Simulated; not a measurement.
**Orbital-resolved density of states of TaS2**

```yaml
crystal:
  lattice:
    - [1.66881, 0.96349, 6.32841]
    - [-1.66881, 0.96349, 6.32841]
    - [0.00000, -1.92698, 6.32841]
  atoms:
    - { symbol: Ta, position: [0.16675, 0.16675, 0.16675] }
    - { symbol: S, position: [0.58181, 0.58181, 0.58181] }
    - { symbol: S, position: [0.41845, 0.41845, 0.41845] }
```

Atom numbers follow the list: Ta1, S2, S3.

The cell is the one relaxed in the Materials Project (mp-10014), not relaxed further here; entries there can be hypothetical.

Spin polarisation is left out, and whether a magnetic state lies lower isn't shown here.

Spin–orbit coupling is left out, though it moves levels of the heavy atoms by tenths of an eV or more.

The calculation used DFT, LDA, all-electron LAPW, scalar-relativistic.

The runs use a Γ-centred 13×13×13 k mesh, Fermi–Dirac smearing of 0.03 eV, basis error target 1 meV/atom, no spin polarisation.

States per eV for one atom of each kind, in 0.4 eV bins named by their centres, from the Fermi level, projected on a minimal set of Löwdin-orthogonalised atomic shells; orbitals are real harmonics on the Cartesian axes, equal curves share a column, and empty bins are left out, as is all above 7.0 eV, near the top of the computed bands.

Ta1 5d:

```
# E all dz2 dxz=dyz dx2-y2=dxy
-13.5 0.01 0.00 0.00 0.00
-13.1 0.02 0.00 0.00 0.01
-12.7 0.05 0.00 0.00 0.02
-12.3 0.24 0.00 0.04 0.08
-11.9 0.72 0.00 0.33 0.03
-5.9 0.02 0.02 0.00 0.00
-5.5 0.27 0.09 0.00 0.09
-5.1 0.69 0.22 0.04 0.19
-4.7 0.57 0.13 0.14 0.08
-4.3 0.49 0.06 0.18 0.03
-3.9 0.65 0.16 0.07 0.17
-3.5 0.59 0.11 0.09 0.15
-3.1 0.39 0.02 0.11 0.08
-2.7 1.10 0.03 0.47 0.06
-2.3 0.73 0.05 0.19 0.15
-1.9 0.63 0.07 0.08 0.21
-1.5 0.49 0.03 0.17 0.06
-1.1 0.18 0.01 0.08 0.01
-0.7 0.03 0.01 0.01 0.00
-0.3 1.12 0.53 0.00 0.29
0.1 1.57 0.65 0.00 0.46
0.5 0.64 0.27 0.00 0.18
0.9 0.18 0.15 0.00 0.02
1.3 0.07 0.06 0.00 0.00
2.5 0.27 0.19 0.00 0.04
2.9 1.49 0.51 0.06 0.43
3.3 3.06 0.52 0.33 0.94
3.7 2.29 0.65 0.30 0.52
4.1 1.75 0.18 0.52 0.27
4.5 1.22 0.02 0.48 0.12
4.9 0.67 0.00 0.32 0.01
5.3 1.01 0.00 0.50 0.01
5.7 0.28 0.01 0.13 0.01
6.1 0.04 0.01 0.01 0.01
6.5 0.06 0.01 0.01 0.01
```

S2 3p:

```
# E all pz px=py
-13.5 0.01 0.01 0.00
-13.1 0.02 0.01 0.00
-12.7 0.02 0.01 0.00
-12.3 0.04 0.03 0.01
-11.9 0.03 0.01 0.01
-5.9 0.02 0.02 0.00
-5.5 0.42 0.09 0.16
-5.1 0.82 0.23 0.29
-4.7 0.54 0.14 0.20
-4.3 0.81 0.19 0.31
-3.9 0.86 0.45 0.20
-3.5 0.76 0.39 0.19
-3.1 0.58 0.14 0.22
-2.7 1.40 0.20 0.60
-2.3 0.75 0.09 0.33
-1.9 0.81 0.05 0.38
-1.5 1.39 0.70 0.34
-1.1 1.00 0.65 0.18
-0.7 0.28 0.22 0.03
-0.3 0.23 0.15 0.04
0.1 0.22 0.08 0.07
0.5 0.09 0.04 0.03
0.9 0.04 0.03 0.00
1.3 0.02 0.01 0.00
2.5 0.03 0.01 0.01
2.9 0.35 0.08 0.13
3.3 0.65 0.09 0.28
3.7 0.38 0.10 0.14
4.1 0.38 0.12 0.13
4.5 0.35 0.10 0.12
4.9 0.27 0.04 0.12
5.3 0.39 0.10 0.14
5.7 0.10 0.06 0.02
6.1 0.05 0.02 0.02
6.5 0.07 0.02 0.02
```

S3 3p:

```
# E all pz px=py
-13.5 0.01 0.01 0.00
-13.1 0.02 0.01 0.00
-12.7 0.02 0.01 0.00
-12.3 0.04 0.03 0.01
-11.9 0.03 0.01 0.01
-5.9 0.02 0.02 0.00
-5.5 0.43 0.09 0.17
-5.1 0.83 0.23 0.30
-4.7 0.54 0.14 0.20
-4.3 0.77 0.19 0.29
-3.9 0.97 0.51 0.23
-3.5 0.70 0.34 0.18
-3.1 0.60 0.14 0.23
-2.7 1.37 0.17 0.60
-2.3 0.76 0.09 0.33
-1.9 0.81 0.05 0.38
-1.5 1.41 0.76 0.32
-1.1 0.95 0.60 0.17
-0.7 0.28 0.21 0.03
-0.3 0.25 0.16 0.04
0.1 0.23 0.09 0.07
0.5 0.10 0.04 0.03
0.9 0.04 0.03 0.00
1.3 0.02 0.01 0.00
2.5 0.03 0.01 0.01
2.9 0.32 0.08 0.12
3.3 0.65 0.09 0.28
3.7 0.38 0.10 0.14
4.1 0.38 0.12 0.13
4.5 0.37 0.11 0.13
4.9 0.27 0.04 0.12
5.3 0.39 0.10 0.14
5.7 0.09 0.06 0.02
6.1 0.05 0.02 0.02
6.5 0.07 0.02 0.02
```

Ta1 6s:

```
# E all
-13.9 0.10
-13.5 0.18
-13.1 0.16
-12.7 0.14
-12.3 0.11
-11.9 0.01
-5.5 0.13
-5.1 0.21
-4.7 0.07
-4.3 0.07
-3.9 0.12
-3.5 0.05
-3.1 0.02
-2.7 0.01
-2.3 0.01
-1.9 0.01
-1.5 0.01
-0.3 0.03
0.1 0.02
2.5 0.02
2.9 0.04
3.3 0.05
3.7 0.10
4.1 0.05
4.5 0.03
4.9 0.04
5.3 0.12
5.7 0.20
6.1 0.25
6.5 0.31
```

S2 3s:

```
# E all
-13.9 0.08
-13.5 0.19
-13.1 0.24
-12.7 0.35
-12.3 1.26
-11.9 1.82
-5.5 0.03
-5.1 0.04
-4.7 0.03
-4.3 0.06
-3.9 0.08
-3.5 0.07
-3.1 0.02
-2.7 0.02
-2.3 0.01
-1.5 0.04
-1.1 0.03
-0.7 0.01
-0.3 0.01
0.1 0.01
0.5 0.01
2.9 0.02
3.3 0.04
3.7 0.04
4.1 0.06
4.5 0.05
4.9 0.02
5.3 0.06
5.7 0.04
6.1 0.02
6.5 0.02
```

S3 3s:

```
# E all
-13.9 0.09
-13.5 0.19
-13.1 0.24
-12.7 0.36
-12.3 1.28
-11.9 1.79
-5.5 0.03
-5.1 0.04
-4.7 0.03
-4.3 0.05
-3.9 0.11
-3.5 0.06
-3.1 0.02
-2.7 0.02
-2.3 0.01
-1.5 0.04
-1.1 0.02
-0.7 0.01
-0.3 0.01
0.1 0.01
0.5 0.01
2.9 0.02
3.3 0.04
3.7 0.04
4.1 0.06
4.5 0.05
4.9 0.02
5.3 0.06
5.7 0.04
6.1 0.02
6.5 0.02
```

Time and hardware: the run behind this (3 atoms in its input) took 4.6 min (wall time) on one thread of Arm Neoverse V2, with a peak memory of 1 GiB. Command: `dft run input.yaml --threads 1 --pin off --max-ram 6144MiB --backend cpu --events-out ev --progress --plain --runs-dir out`. The host was shared with other jobs. The program was a development build.
